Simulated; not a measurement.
Here is an unrelaxed guess for Al₂Ru.

```cif
data_structure
_symmetry_space_group_name_H-M 'P 1'
_symmetry_Int_Tables_number 1
_cell_length_a 3.9712
_cell_length_b 3.9712
_cell_length_c 7.8066
_cell_angle_alpha 90.000
_cell_angle_beta 90.000
_cell_angle_gamma 120.000
_cell_volume 106.62
loop_
_atom_site_label
_atom_site_type_symbol
_atom_site_fract_x
_atom_site_fract_y
_atom_site_fract_z
_atom_site_occupancy
Al1 Al 0.00000 0.00000 0.74782 1
Al2 Al 0.00000 0.00000 0.25218 1
Al3 Al 0.33333 0.66667 0.00000 1
Al4 Al 0.66667 0.33333 0.00000 1
Ru1 Ru 0.00000 0.00000 0.50000 1
Ru2 Ru 0.00000 0.00000 0.00000 1
```

All numbers below come from DFT PBE, scalar-relativistic, plane waves, PAW. Cutoff 420 eV; k points 6×6×2 on the computed 6-atom cell (Γ-centred); Gaussian smearing, width 0.10 eV; no spin polarisation.

Formation energies are uncorrected and refer to the elements' standard structures at the same level.

Question: What does a single point on this coarse mesh give?

Answer: The pressure is 53.4 GPa (the mean over three directions, positive in compression), the largest force is 0.72 eV/Å, and the energy is +1.92 eV/atom against the elements. The shortest distance is 1.93 Å.

Question: How much does it gain on relaxing, and where does it end?

Answer: Relaxing gains about 1.2 eV/atom (the start's value is from the coarse mesh, so the gain is rough) in 14 ionic steps and ends at +0.68 eV/atom on the finer mesh. The symmetry stays P6/mmm (No. 191). The volume per atom grows by 48.2 %, from 17.8 to 26.3 Å³. The shortest distance goes from 1.93 Å (Al–Ru) to 2.38 Å (Al–Ru). The ratio c/a of the conventional cell changes by a factor of 1.11. Conventional cell: a = 4.378 Å, c = 9.520 Å. Al on a site of symmetry 6mm has 2 Ru at 2.38 Å; Al on a site of symmetry -6m2 is surrounded by 3 Ru at 2.53 Å and 3 Al at 2.53 Å; Ru on its first site has 2 Al at 2.38 Å; 1 more site not described.

The last run used collinear spin, a 12×12×4 mesh (in the run's order of axes) for its 6-atom cell and Gaussian smearing of 0.10 eV. Another magnetic order may lie lower. The relaxation can't lower the symmetry of the start. A structure relaxed within its symmetry needn't be a true minimum. Another cell of Al2Ru relaxed alike but without spin, in Fddd (a Materials Project cell), lies 1.38 eV/atom lower, so this cell isn't the stable form at this level.

Wall times with 6 atoms in the input, where recorded: PBE single point (2 runs), 2.5 to 12 s each; PBE cell relaxation (3 runs), 31 s to 2.7 min each. They ran on one thread of Intel Xeon Platinum 8259CL (Skylake/Cascade Lake). Launch command: `dft run input.yaml --threads 1 --pin off --max-ram 2560MiB --backend cpu --events-out ev --progress --plain --runs-dir out`. The times give a sense of scale, and aren't a controlled comparison. The hosts were shared, so the times are rough. The program was a development build.
